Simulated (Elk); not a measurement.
The system is NaCl.

```
Cl Na
1.0
     3.50219    0.00000    0.00000
     0.00000    3.50219    0.00000
     0.00000    0.00000    3.50219
Cl Na
1 1
Direct
  0.50000 0.50000 0.50000
  0.00000 0.00000 0.00000
```

Measurements of this composition are mostly on another form, of space group No. 225.

Program: Elk 11.2.3 (patched build). Alike in all runs: task band structure; potentials or basis APW+lo; no spin polarisation; cell as given; k mesh 8 × 8 × 8; smearing fermi-dirac 0.05 eV; rgkmax 8.

Q: Order these runs on this cell by their band gap on the k mesh, lowest first.
A. level LDA; epspot 1e-06; tforce yes
B. level TB-mBJ; mixtype 1; beta0 0.15; metagga yes
C. level PBEsol; epspot 1e-06; tforce yes

A: A (3.61 eV), C (3.85 eV), B (7.57 eV).

Caveats: this is a model potential without an energy functional, so only levels have meaning (some runs).

Runs at the PBE level aren't shown here.

Wall-clock times with 2 atoms in the input: LDA band structure, 10 s; PBEsol band structure, 11 s; TB-mBJ band structure, 45 s. They ran on 2 threads of Arm Neoverse V2. The times give a sense of scale, and aren't a controlled comparison. The hosts were shared with other jobs, which can slow a run.
